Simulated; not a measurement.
# AlHO$_{2}$: short molecular dynamics at 200 K

The calculation used DFT PBEsol, scalar-relativistic, plane waves, PAW. Cutoff 420 eV, shifted (0.5, 0.5, 0.5 steps) 2×2×2 k-points, Fermi–Dirac smearing of 0.02 eV. The mesh is coarse. No spin polarisation.

16 atoms, starting at 1.00 times the perfect crystal's volume (space group Cmc2_1, the cell as given, not relaxed at this level); constant energy, velocities drawn at 200 K, fixed cell; 143 steps of 0.5 fs. The run is short and not equilibrated.

First frame:

```
Al H O
1.0
     2.87600    0.00000   -3.70900
     2.87600    0.00000    3.70900
    -1.43800   -6.12000    0.00000
Al H O
4 4 8
Direct
  0.03330 0.28330 0.63320
  0.53330 0.78330 0.63320
  0.96670 0.71670 0.36680
  0.46670 0.21670 0.36680
  0.43010 0.54970 0.95960
  0.93010 0.04970 0.95960
  0.70030 0.31990 0.04040
  0.20030 0.81990 0.04040
  0.22060 0.48930 0.41980
  0.72060 0.98930 0.41980
  0.76070 0.52940 0.58020
  0.26070 0.02940 0.58020
  0.32630 0.59190 0.83640
  0.82630 0.09190 0.83640
  0.65810 0.42370 0.16360
  0.15810 0.92370 0.16360
```

```
Mean temperature over the second half                                                                                                                                                                                                                      : 259 K
Mean pressure over the second half (kinetic part included)                                                                                                                                                                                                 : -4.1 GPa
Mean potential energy above the perfect crystal (as given, at volume ratio 1; besides heat the difference comes from the crystal's own forces of up to 3.43 eV/Å and pressure of 5.2 GPa; its own run had another smearing, without effect beside its gap) : -8 meV/atom
Drift of the conserved energy over the run                                                                                                                                                                                                                 : -0.41 meV/atom
Mean-square drift of Al from first to last step (mean shift of all atoms removed)                                                                                                                                                                          : 0.02 Å²
Mean-square drift of H from first to last step (mean shift of all atoms removed)                                                                                                                                                                           : 0.03 Å²
Mean-square drift of O from first to last step (mean shift of all atoms removed)                                                                                                                                                                           : 0.01 Å²
```

Pair distribution functions g(r), second half of the run, up to half the cell's height:

```csv
r (Å),Al-O,H-H,H-O
1.05,0.0,0.0,6.4
1.15,0.0,0.0,2.0
1.25,0.0,0.0,0.0
1.35,0.0,0.0,0.1
1.45,0.0,0.0,1.5
1.55,0.0,0.0,2.0
1.65,0.0,0.0,1.5
1.75,0.0,0.5,0.2
1.85,7.0,6.5,0.0
1.95,12.8,7.0,0.0
2.05,1.2,0.3,0.0
2.15,0.0,0.0,0.0
```

Along the run (potential energy from its first value; pressure with the kinetic part):

| t (fs) | T (K) | ΔE_pot (meV/atom) | P (GPa) |
| --- | --- | --- | --- |
| 0.0 | 200 | 0.0 | 5.5 |
| 2.5 | 401 | -25.0 | 0.2 |
| 5.0 | 200 | -0.2 | -3.7 |
| 7.5 | 308 | -13.4 | -2.2 |
| 10.0 | 304 | -13.0 | 4.1 |
| 12.5 | 297 | -12.3 | 4.0 |
| 15.0 | 237 | -4.8 | -2.0 |
| 17.5 | 119 | 9.7 | -3.0 |
| 20.0 | 290 | -11.5 | 1.7 |
| 22.5 | 102 | 11.9 | 6.2 |
| 25.0 | 317 | -14.8 | 0.3 |
| 27.5 | 164 | 4.1 | -3.7 |
| 30.0 | 330 | -16.1 | -2.1 |
| 32.5 | 349 | -18.5 | 3.1 |
| 35.0 | 375 | -21.7 | 1.8 |
| 37.5 | 347 | -18.2 | -4.3 |
| 40.0 | 231 | -4.0 | -5.9 |
| 42.5 | 381 | -22.4 | -3.3 |
| 45.0 | 234 | -4.3 | 1.5 |
| 47.5 | 358 | -19.7 | -1.5 |
| 50.0 | 260 | -7.6 | -6.1 |
| 52.5 | 162 | 4.4 | -7.2 |
| 55.0 | 243 | -5.6 | -6.0 |
| 57.5 | 261 | -7.8 | -2.0 |
| 60.0 | 136 | 7.6 | -0.1 |
| 62.5 | 244 | -5.8 | -4.4 |
| 65.0 | 152 | 5.6 | -7.4 |
| 67.5 | 200 | -0.2 | -7.6 |
| 70.0 | 362 | -20.0 | -5.2 |

Cost: 1 run of about 2.6 core-minutes (earlier runs that led there not counted), on Intel Xeon Platinum 8488C (Sapphire Rapids) (shared hosts).